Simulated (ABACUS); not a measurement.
## SnSe under changes of volume

One of the cells (27.271 Å³/atom); the others are scaled copies at fixed shape and fractional positions:

```
Sn Se
1.0
     0.00000    3.01000    3.01000
     3.01000    0.00000    3.01000
     3.01000    3.01000    0.00000
Sn Se
1 1
Direct
  0.00000 0.00000 0.00000
  0.50000 0.50000 0.50000
```

Measurements of this composition are mostly on another form, of space group No. 62.

```yaml
Program: ABACUS 3.10.1
Functional: PBEsol
Potentials_or_basis: PseudoDojo NC SR 0.4.1 PBEsol standard
Cutoff: 1184 eV
Density_cutoff: 4735 eV
Basis: plane waves
k_mesh: 8 × 8 × 8
Occupations: fermi-dirac, width 0.05 eV
Spin: no spin polarisation
```

| volume (Å³/atom) | energy over the lowest point (meV/atom) | pressure (GPa) | gap on the mesh (eV) |
| --- | --- | --- | --- |
| 25.635 | ? | ? | ? |
| 26.180 | 0.00 | 0.2 | 0.75 |
| 26.725 | 1.17 | -0.9 | 0.72 |
| 27.271 | 5.97 | -1.9 | 0.64 |
| 27.816 | 14.04 | -2.8 | 0.56 |
| 28.362 | 25.03 | -3.6 | 0.48 |
| 28.907 | 38.64 | -4.4 | 0.40 |

Problem. What does the run at 25.635 Å³/atom give?

Solution. Energy over the lowest point 2.90 meV/atom; pressure 1.5 GPa; gap on the mesh 0.77 eV.

Worked out: A Birch-Murnaghan fit of order 3 (a polynomial in V^(-2/3)) to the other rows has its minimum at 26.29 Å³/atom with B0 = V·E''(V) = 56 GPa and B' = 4.3. It gives 2.88 meV/atom at 25.635 Å³/atom, against the run's 2.90, and -dE/dV = 1.5 GPa, against 1.5. A parabola through the other rows of the gap, of slope -1.78 eV per unit of ln V there, extrapolates to 0.80 eV, against the run's 0.77.

Energies are extrapolated to zero smearing.

Caveats: spin-orbit coupling is left out, which moves the levels of the heavy elements.

A mesh can miss the band edges.

Time and hardware: 7 timed runs behind this (PBEsol equation of state; inputs of 2 atoms) needed 16 to 21 s of wall time each (median 17 s), on 4 MPI ranks of Intel Xeon Platinum 8259CL (Skylake/Cascade Lake). Launch command: `OMP_NUM_THREADS=1 mpirun -np 4 abacus > log`. The hosts were shared with other jobs, which can slow a run.
